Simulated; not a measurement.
## EuZn2As2

**What was measured.** From “Anisotropy of the magnetic and transport properties in EuZn2As2”, 2022, arxiv:2202.09963, for a powder of EuZn2As2: lattice constant a 4.21118 ± 0.00003 Å; lattice constant c 7.18114 ± 0.00006 Å.

The computed numbers are results of PBE, scalar-relativistic (collinear spin) in a plane-wave PAW code at 420 eV, 8×8×4 k-mesh, Gaussian smearing of 0.05 eV. The datasets are the program's generated set soft_2.

```xyz
5
Lattice="4.2516 0.0000 0.0000 -2.1258 3.6820 0.0000 0.0000 0.0000 7.0434" Properties=species:S:1:pos:R:3 pbc="T T T"
As    2.1258    1.2273    5.1860
As    0.0000    2.4547    1.8574
Eu    0.0000    0.0000    0.0000
Zn    2.1258    1.2273    2.5724
Zn    0.0000    2.4547    4.4710
```

The chain of runs began from a structure of the Materials Project database, expanded in volume; all values here are this work's own. Such entries can be computed or ordered models and not known phases.

Magnetic state: ferromagnetic, site spin moments Eu 6.77 μB.

The cell above was scaled in volume, and shape and atoms were relaxed at each volume within its symmetry. Energies are counted from the cell above.

The cell is relaxed to zero pressure at this level.

| V (Å³/atom) | ΔE (meV/atom) | P (GPa) | largest moment (μB) |
| --- | --- | --- | --- |
| 20.84 | 13.0 | 3.6 | 6.73 |
| 21.17 | 6.7 | 2.5 | 6.74 |
| 21.61 | 1.6 | 1.2 | 6.76 |
| 22.05 | 0.0 | 0.0 | 6.77 |
| 22.49 | 1.4 | -1.0 | 6.78 |
| 22.93 | 5.6 | -2.0 | 6.79 |
| 23.60 | 16.5 | -3.2 | 6.81 |
| 24.26 | 32.0 | -4.3 | 6.82 |

(1) What do the points give for the equilibrium volume, the bulk modulus and its pressure derivative (third-order Birch–Murnaghan)?

Answer:

(1) V0 = 22.06 Å³/atom, B0 = 56 GPa, B0′ = 4.5.

B0·V0 = 55.8 GPa × 22.06 Å³ = 7.68 eV/atom sets the scale: near the minimum ΔE ≈ ½ B0 V0 x², with x = V/V0 − 1, and a pressure of 0.6 GPa squeezes the volume by about 1 %. At the ends of the curve: x = −5.5 % predicts 11.7 meV/atom and the run gives 13.0; x = +10.0 % predicts 38.1 meV/atom and the run gives 32.0. Compression costs more and expansion less than the parabola says, since the crystal stiffens as it shrinks; B0′ measures that.

**Against experiment.** Measured lattice constant a of EuZn2As2: 4.21118 Å (powder; “Anisotropy of the magnetic and transport properties in EuZn2As2”, 2022, arxiv:2202.09963). This calculation gives 4.252 Å (+1.0 %). 3 values of this kind are on record (4.2093 to 4.2127 Å); this one was drawn at random among those near their median, those with a stated uncertainty first. Against the measured lattice constant c of EuZn2As2, 7.18114 Å (powder; “Anisotropy of the magnetic and transport properties in EuZn2As2”, 2022, arxiv:2202.09963), the calculated 7.043 Å is off by -1.9 %. 3 values of this kind are on record (7.175 to 7.1837 Å); this one was drawn at random among those near their median, those with a stated uncertainty first. The calculation is for a static lattice, without zero-point motion or thermal expansion, which are too small to cover a miss of this size.

Without a U the 4f levels of Eu lie too near the Fermi level, so their share of the states there, and what hangs on it, is overstated. Scalar-relativistic only: spin–orbit splittings of the heavy atoms' levels are missing. The run wasn't fully tested for a lower electronic state. Site moments are of spin, integrated over atomic spheres. The run is a metal.

Cost: 8 of the runs behind this (inputs of 5 atoms) needed 24 to 45 s of wall time each (median 29 s), on 4 threads of Arm Neoverse V2. Launch command: `dft run input.yaml --threads 4 --pin off --max-ram 7168MiB --backend cpu --events-out ev --progress --plain --runs-dir out`. The hosts were shared with other jobs. The program was a development build.
